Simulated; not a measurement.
Consider a crystal of TePt in space group P4/mmm (No. 123), with Te on 1c; Pt on 1d.

The calculation used DFT PBE, scalar-relativistic, plane waves, PAW. Cutoff 420 eV, Γ-centred mesh, Gaussian smearing, no spin polarisation.

The zero of energy is the elements' standard structures at the same level; no fitted shifts are applied.

Question: Give the relaxed lattice parameters and positions.

Answer:

Space group P4/mmm (No. 123). a = 2.967 Å, b = 2.967 Å, c = 5.272 Å, α = 90.00°, β = 90.00°, γ = 90.00°
| atom | site | symmetry | x | y | z |
| --- | --- | --- | --- | --- | --- |
| Te | 1c | 4/mmm | 0.5000 | 0.5000 | 0.0000 |
| Pt | 1d | 4/mmm | 0.5000 | 0.5000 | 0.5000 |

Te is surrounded by 2 Pt at 2.64 Å and 4 Te at 2.97 Å; around Pt lie 2 Te at 2.64 Å and 4 Pt at 2.97 Å. Another local minimum with the same sites may exist.

Question: Where does its energy lie, and is it a metal?

Answer: The energy over the elements is +0.25 eV/atom. The gap on the 18×18×12 mesh of the 2-atom cell is 0 eV (a metal). The separate elements lie lower, so it is unstable against them.

The last run used Gaussian smearing of 0.10 eV. Spin–orbit coupling, which can matter for Pt and Te, is left out. The reference form of Te is held partly by dispersion forces, which this level lacks. Symmetry constrained the relaxation, so the result can be a saddle point. Another cell of TePt relaxed alike, in R-3m (a cell as deposited in COD), lies 0.58 eV/atom lower, so this cell isn't the stable form at this level.

Wall times, where recorded: PBE single point (2 atoms), 1.7 s; PBE cell relaxation (3 runs, 2 to 4 atoms), 13 s to 3.5 min each. They ran on one thread of Arm Neoverse V1. Launch command: `dft run input.yaml --threads 1 --pin off --max-ram 2560MiB --backend cpu --events-out ev --progress --plain --runs-dir out`. This isn't a like-for-like benchmark. The hosts were shared, and the program was a development build.
